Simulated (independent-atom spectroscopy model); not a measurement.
**CdInGaS₄: calculated X-ray and electron spectroscopy data**

Density 4.18 g/cm³ (from a cell in the Crystallography Open Database); formula mass 425 g/mol; mass fractions Cd 26.4 %, In 27.0 %, Ga 16.4 %, S 30.2 %.

**X-ray optical constants.** Computed refractive index n = 1 − δ + iβ (Henke tables, independent atoms, no near-edge structure). The attenuation length counts photoabsorption alone, and no critical angle is given where β exceeds 0.3 δ.

```csv
hν (eV),δ,β,attenuation length (μm),critical angle (°)
67.3,3.566e-02,4.076e-02,0.0360,–
277,4.742e-03,3.340e-03,0.107,–
334,3.642e-03,2.039e-03,0.145,–
607,1.382e-03,8.123e-04,0.200,–
676.8,1.167e-03,6.526e-04,0.223,–
4510.8,3.701e-05,6.670e-06,3.28,0.493
6403.8,1.914e-05,1.867e-06,8.25,0.354
6930.3,1.636e-05,1.395e-06,10.2,0.328
12398.4,5.091e-06,2.254e-07,35.3,0.183
```

The total electron density is 1.14 per Å³.

**Photoelectron survey.** Simulated without chemical shifts from Dirac-Slater cross sections, dipole angular factors and TPP-2M paths; analyser transmission is flat. The TPP-2M gap parameter is set to 0, which shortens the paths if the solid is an insulator. Listed are full shells bound by more than 14 eV, with kinetic energy above 150 eV and area above 1 % of the strongest (a doublet is listed only if both partners pass the cuts on binding and kinetic energy, and then whole if its stronger partner passes 1 %); Auger lines and the 2s levels of N, O and F are left out, and shallow levels are bands in real solids.

Conditions: photon energy 1486.7 eV, 60° between source and analyser.

Peaks as binding energy (eV) (assignment, relative intensity): 16.9 (In 4d5/2, 13.4), 17.7 (In 4d3/2, 9.3), 18.7 (Ga 3d, 10.6), 63.9 (Cd 4p, 22.4), 73.5 (In 4p, 24.3), 100.0 (Ga 3p3/2, 20.5), 103.5 (Ga 3p1/2, 10.6), 109.8 (Cd 4s, 6.9), 122.9 (In 4s, 7.3), 159.5 (Ga 3s, 11.0), 162.5 (S 2p3/2, 40.2), 163.6 (S 2p1/2, 20.6), 230.9 (S 2s, 53.2), 405.2 (Cd 3d5/2, 92.5), 411.9 (Cd 3d3/2, 63.7), 443.9 (In 3d5/2, 100.0), 451.4 (In 3d3/2, 68.8), 618.4 (Cd 3p3/2, 58.6), 652.6 (Cd 3p1/2, 28.1), 665.3 (In 3p3/2, 58.8), 703.2 (In 3p1/2, 27.9), 772.0 (Cd 3s, 18.9), 827.2 (In 3s, 18.4), 1116.4 (Ga 2p3/2, 77.3), 1143.2 (Ga 2p1/2, 37.9), 1299.0 (Ga 2s, 15.3).

**Core-loss edges.** Simulated for a thin specimen: atoms × partial cross section (first Born approximation, Dirac-Hartree-Slater continuum), single scattering, no white lines or giant resonances. Listed are K, p, d and f edges from 35 to 3200 eV; where a pair is split by more than 0.35 of the window only the lower edge is given, and overlap of windows is ignored.

Conditions: 100 keV beam, collection semi-angle 50 mrad, window 50 eV.

```
edge (eV)  assignment  relative intensity  cross section (b)
       64     Cd N2,3                32.7              63600
       74     In N2,3                25.8              50100
      100     Ga M2,3                 8.3              16200
      162      S L2,3               100.0              48600
      405     Cd M4,5                 3.4               6550
      444     In M4,5                 3.8               7450
      618       Cd M3                0.51                991
      665       In M3                0.47                909
     1116       Ga L3                0.32                621
     2472         S K               0.082               39.7
```

**X-ray fluorescence.** Simulated primary fluorescence of a thick homogeneous sample (Sherman equation, xraylib cascade cross sections); no secondary enhancement or detector response. Only a fixed set of main lines is modelled (Kα, Kβ; from Sc Lℓ, Lη, Lα, Lβ1-4,6,15, Lγ1-3; from Gd Mα and Mβ, which are rough), and Siegbahn partners within 80 eV are merged at their weighted mean. Lines under 1 keV or 0.3 % are left out.

Conditions: 8.048 keV photons, incidence 45°, take-off 45° from the surface.

| energy (keV) | assignment | relative intensity | depth (μm) |
| --- | --- | --- | --- |
| 1.098 | Ga Lα1,2 | 0.70 | 0.40 |
| 1.125 | Ga Lβ1 | 0.33 | 0.37 |
| 2.307 | S Kα1,2 | 83.3 | 1.5 |
| 2.464 | S Kβ1,3 | 5.9 | 1.8 |
| 2.767 | Cd Lℓ | 2.3 | 1.4 |
| 2.905 | In Lℓ | 2.9 | 1.6 |
| 2.957 | Cd Lη | 0.90 | 1.6 |
| 3.112 | In Lη | 1.2 | 1.8 |
| 3.133 | Cd Lα1,2 | 78.8 | 1.8 |
| 3.286 | In Lα1,2 | 100.0 | 2.0 |
| 3.317 | Cd Lβ1 | 39.1 | 2.1 |
| 3.389 | Cd Lβ3,4 | 11.9 | 2.2 |
| 3.430 | Cd Lβ6 | 0.69 | 2.2 |
| 3.487 | In Lβ1 | 51.1 | 2.3 |
| 3.528 | Cd Lβ2,15 | 10.1 | 2.3 |
| 3.559 | In Lβ3,4 | 11.7 | 1.8 |
| 3.608 | In Lβ6 | 0.69 | 1.9 |
| 3.714 | In Lβ2,15 | 11.0 | 2.0 |
| 3.718 | Cd Lγ1 | 3.9 | 2.0 |
| 3.922 | In Lγ1 | 4.2 | 1.7 |
| 3.951 | Cd Lγ2,3 | 1.6 | 1.6 |
| 4.160 | In Lγ2,3 | 2.0 | 1.7 |

The depth is the 1/e sampling depth of each line in this geometry.
